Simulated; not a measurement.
Here is a calculation.

File input.yaml:

```yaml
crystal:
  lattice:
    - [3.88083322, 0.0, 0.0]
    - [0.0, 3.88083322, 0.0]
    - [0.0, 0.0, 3.88083322]
  atoms:
    - { symbol: Zn, position: [0.5, 0.0, 0.5] }
    - { symbol: Zn, position: [0.5, 0.5, 0.0] }
    - { symbol: Zn, position: [0.0, 0.5, 0.5] }
    - { symbol: Ti, position: [0.0, 0.0, 0.0] }
hamiltonian:
  xc: pbe
  pseudopotentials: { kind: paw }
kpoints:
  mp_grid: { grid: [5, 5, 5] }
scf:
  occupations: { method: fermi_dirac, width: 0.05 }
output:
  forces: true
  stress: true
  eigenvalues: true
relax:
  f_tol: 0.01
  max_steps: 40
  cell: { stress_tol: 0.05, p_target: 20.0 }
```

Potentials or basis: built-in PAW.

Launch:

```console
$ dft run input.yaml --threads 2 --pin off --max-ram 5632MiB --backend cpu --events-out ev --progress --plain --runs-dir out
```

Task: What does it give for the relaxed volume?

Result: 13.06 Å³/atom.

Task: What does it give for the space group after relaxing (to 0.05 Å)?

Result: Pm-3m (No. 221).

The path:
```tsv
step	energy change (eV)	largest force (eV/Å)	volume (Å³)
1	0.0000	0.0000	58.45
2	0.6779	0.0000	50.46
3	0.3790	0.0000	52.57
4	0.4160	0.0000	52.27
5	0.4181	0.0000	52.25
6	0.4214	0.0000	52.25
```

Caveat: the plane-wave basis is chosen anew once the cell has moved, so the energies of steps on either side of that aren't comparable.

The PBE cell relaxation behind this (4 atoms in its input) needed 4.8 s of wall time on 2 threads of Arm Neoverse V2, with a peak memory of 0.33 GiB. The host was shared with other jobs. The program was a development build.
